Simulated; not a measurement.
## VS₂: hydrostatic pressure series

All numbers below come from an electronic-structure code, DFT PBEsol, scalar-relativistic, plane waves, PAW. Settings: 420 eV cutoff, 15×15×15 k-mesh, Gaussian smearing of 0.10 eV, no spin polarisation.

Starting point, cell and atoms relaxed:

```
V S
1.0
     1.55925    0.90023    6.00840
    -1.55925    0.90023    6.00840
     0.00000   -1.80046    6.00840
V S
1 2
Direct
  0.00000 0.00000 0.00000
  0.74822 0.74822 0.74822
  0.25178 0.25178 0.25178
```

Cell and atoms are relaxed at each pressure within the symmetry of the start, at zero temperature, so transitions that lower the symmetry aren't seen. The k-mesh given is that at zero pressure and may differ at others. a, b and c are the lengths of the cell vectors above.

A cell with an odd number of electrons and no spin polarisation is a metal by construction and may be lower with spin.

| P (GPa) | V (Å³/atom) | V/V0 | a (Å) | b (Å) | c (Å) |
| --- | --- | --- | --- | --- | --- |
| 0 | 16.87 | 1.000 | 6.272 | 6.272 | 6.272 |
| 3 | 15.75 | 0.934 | 6.002 | 6.002 | 6.002 |
| 8 | 14.78 | 0.876 | 5.809 | 5.809 | 5.809 |
| 15 | 13.88 | 0.823 | 5.651 | 5.651 | 5.651 |
| 30 | 12.61 | 0.747 | 5.471 | 5.471 | 5.471 |

Task: What bulk modulus and pressure derivative fit these points?

Result: A third-order Birch–Murnaghan fit gives B0 = 38 GPa and B0' = 7.2.

This form isn't the usual stable structure of the compound.

Time and hardware: 5 of the runs behind this (inputs of 3 atoms) took 27 s to 1.7 min of wall time each (median 73 s), on one thread (processor not recorded). Of these: PBEsol cell relaxation, 27 s. The program was a development build.
